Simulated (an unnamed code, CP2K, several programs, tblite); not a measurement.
Energy against volume for a 6-atom cell of BAsO₄ started from a crystallographic database, at fixed shape and fractional coordinates, computed by several methods (PBE and r2SCAN, where shown, with plane waves in the unnamed code); the cell shown is that of r2SCAN. With free coordinates or axes held, a curve is too stiff, and on another method's shape its minimum isn't the method's own volume. Space group I-4 (No. 82), tetragonal; a = 4.485 Å, c = 6.813 Å in the conventional setting, 11.42 Å³ an atom. B is surrounded by 4 O at 1.47 Å; As is surrounded by 4 O at 1.69 Å; O is surrounded by 1 B at 1.47 Å and 1 As at 1.69 Å. The values are computed, spin-unpolarised, and not measurements. Energies count from each curve's lowest point; fits are third-order Birch-Murnaghan.

```yaml
crystal:
  lattice:
    - [-2.24257, 2.24257, 3.40663]
    - [2.24257, -2.24257, 3.40663]
    - [2.24257, 2.24257, -3.40663]
  atoms:
    - { symbol: B, position: [0.75000, 0.25000, 0.50000] }
    - { symbol: As, position: [0.00000, 0.00000, 0.00000] }
    - { symbol: O, position: [0.40798, 0.29050, 0.43342] }
    - { symbol: O, position: [0.70950, 0.14292, 0.11748] }
    - { symbol: O, position: [0.85708, 0.97456, 0.56658] }
    - { symbol: O, position: [0.02544, 0.59202, 0.88252] }
```

GFN2-xTB (tblite), on the shape of the cell shown, as a cluster of 96 atoms at the zone centre:

| V (Å³/atom) | E (meV/atom) |
| --- | --- |
| 10.051 | 99.10 |
| 10.736 | 21.54 |
| 11.422 | 0.00 |
| 12.107 | 19.17 |
| 12.792 | 67.39 |

V₀ = 11.40 Å³ an atom and B₀ = 157 GPa.

PBE, on the shape of its own relaxed cell:
```
V (Å³/atom)  E (meV/atom)
     11.254         24.67
     11.613          5.84
     11.972          0.00
     12.331          5.07
     12.690         19.56
```
V₀ = 11.97 Å³ an atom and B₀ = 163 GPa.

r2SCAN, on the shape of its own relaxed cell:
```csv
V (Å³/atom),E (meV/atom)
10.736,27.12
11.079,6.41
11.422,0.00
11.764,5.74
12.107,21.81
```
V₀ = 11.42 Å³ an atom and B₀ = 189 GPa.

PBE/SZV (CP2K), on the shape of the cell shown:
```tsv
V (Å³/atom)	E (meV/atom)
10.051	656.15
10.736	391.29
11.422	205.93
12.107	80.19
12.792	0.00
```
The lowest point is an end point, so the minimum isn't bracketed.

PBE/DZVP (CP2K), on the shape of the cell shown:
```tsv
V (Å³/atom)	E (meV/atom)
10.051	229.87
10.736	90.59
11.422	20.12
12.107	0.00
12.792	17.12
```
V₀ = 12.10 Å³ an atom and B₀ = 153 GPa.

Wall times, where recorded: PBE single point in the unnamed code (5 runs, 6 atoms), 2.5 to 2.9 s each on 2 threads; r2SCAN single point in the unnamed code (5 runs, 6 atoms), 6.4 to 6.6 s each on 2 threads. They ran on Arm Neoverse V2. The hosts were shared with other jobs. The unnamed code was a development build.
